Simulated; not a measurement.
Crystal: MgTl.

```
CELL_PARAMETERS angstrom
3.62800 0.00000 0.00000
0.00000 3.62800 0.00000
0.00000 0.00000 3.62800
ATOMIC_POSITIONS crystal
Tl 0.50000 0.50000 0.50000
Mg 0.00000 0.00000 0.00000
```

Base run:

```yaml
Program: an electronic-structure code
Functional: r2SCAN
Potentials_or_basis: all-electron LAPW, scalar-relativistic
Cutoff: 157 eV (chosen from the basis error)
Basis_error_allowed: 0.001 eV/atom
k_mesh: 7 × 7 × 7
Occupations: fermi-dirac, width 0.05 eV
Spin: no spin polarisation
```

Its results: pressure -0.4 GPa.

The run is repeated on the same cell with these changes: functional from r2SCAN to LDA. What comes out?

Pressure -2.7 GPa.

Of two timed runs behind this (inputs of 2 atoms), the shorter took 6.2 s of wall time and the longer 9 s, on one thread of Arm Neoverse V1. The hosts were shared, so the times are rough. The program was a development build.
